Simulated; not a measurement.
**LaSi3Ru: properties at the relaxed cell**

One table from this session's results is given with a row withheld; the runs are named, their logs left out.

Computed with an electronic-structure code (DFT PBE, scalar-relativistic, plane waves, PAW, unless a step's input says otherwise).

## The system as given

The structure is tetragonal, space group I4mm (No. 107). Conventional cell: a = 4.272 Å, b = 4.272 Å, c = 9.996 Å, α = 90.00°, β = 90.00°, γ = 90.00°. La (site symmetry 4mm) has 12 Si at 3.13 to 3.38 Å and 5 Ru at 3.40 to 3.43 Å as nearest neighbours. Around Si (site symmetry 4mm) lie 1 Ru at 2.38 Å and 4 Si at 2.65 Å and 4 La at 3.13 Å. Si (site symmetry 2mm) has 2 Ru at 2.38 Å and 2 Si at 2.65 Å and 4 La at 3.20 to 3.38 Å as nearest neighbours. Around Ru (site symmetry 4mm) lie 5 Si at 2.38 Å.

Coordinates:

```cif
data_structure
_symmetry_space_group_name_H-M 'P 1'
_symmetry_Int_Tables_number 1
_cell_length_a 5.8402
_cell_length_b 5.8402
_cell_length_c 5.8402
_cell_angle_alpha 137.090
_cell_angle_beta 137.090
_cell_angle_gamma 62.300
_cell_volume 91.23
loop_
_atom_site_label
_atom_site_type_symbol
_atom_site_fract_x
_atom_site_fract_y
_atom_site_fract_z
_atom_site_occupancy
La1 La 0.99893 0.99893 0.00000 1
Si1 Si 0.41774 0.41774 0.00000 1
Si2 Si 0.26097 0.76097 0.50000 1
Si3 Si 0.76097 0.26097 0.50000 1
Ru1 Ru 0.65540 0.65540 0.00000 1
```

It goes back to an entry of the Materials Project.

It is the result of an earlier relaxation at this level (volume 18.25 Å³/atom; gap on the mesh: none (metal)).

The first run:

Contents of input.yaml:

```yaml
crystal:
  lattice:
    - [-2.1361884431, 2.1361884431, 4.9981489778]
    - [2.1361884431, -2.1361884431, 4.9981489778]
    - [2.1361884431, 2.1361884431, -4.9981489778]
  atoms:
    - { symbol: La, position: [0.998928056, 0.998928056, 0.0] }
    - { symbol: Si, position: [0.4177382998, 0.4177382998, 0.0] }
    - { symbol: Si, position: [0.260966721, 0.760966721, 0.5] }
    - { symbol: Si, position: [0.760966721, 0.260966721, 0.5] }
    - { symbol: Ru, position: [0.6554011922, 0.6554011922, 0.0] }
basis:
  ecutwfc: 420
kpoints:
  mp_grid: { grid: [12, 12, 12] }
hamiltonian:
  xc: pbesol
scf:
  occupations: { method: gaussian, width: 0.1 }
output:
  forces: true
  stress: true
  eigenvalues: true
relax:
  adjacent_minimum: "off"
  f_tol: 0.005
  max_steps: 50
  cell: { stress_tol: 0.05 }
```

Command:

```console
dft run input.yaml --threads 2 --pin off --max-ram 5120MiB --backend cpu --events-out ev --progress --plain --runs-dir out
```

Among the steps run: The cell under PBEsol; The cell under PBE+D3(BJ); Relaxing with LDA; The cell under r2SCAN.

One of the session's tables, all rows but one given; the rest of the session is left out.

It belongs to the step «Relaxed cells side by side». 

```
functional  a (Å)  b (Å)  c (Å)  volume (Å³/atom)
       PBE  5.840  5.840  5.840             18.25
    PBEsol      ?      ?      ?                 ?
PBE+D3(BJ)  5.781  5.781  5.781             17.62
       LDA  5.753  5.753  5.753             17.41
    r2SCAN  5.829  5.829  5.829             18.12
```

Estimate the missing values for PBEsol.

The run gave: a (Å): 5.787; b (Å): 5.787; c (Å): 5.787; volume (Å³/atom): 17.71. In the column «a (Å)» it lies between PBE+D3(BJ) (5.781) and r2SCAN (5.829).

Wall times with 5 atoms in the input, where recorded: PBE cell relaxation, 80 s; PBE+D3(BJ) cell relaxation, 90 s; PBEsol cell relaxation, 1.7 min; LDA cell relaxation, 2.1 min; r2SCAN cell relaxation, 2.3 min. They ran on 2 threads of Intel Xeon Platinum 8488C (Sapphire Rapids). This isn't a like-for-like benchmark. The hosts were shared, so the times are rough. The program was a development build.
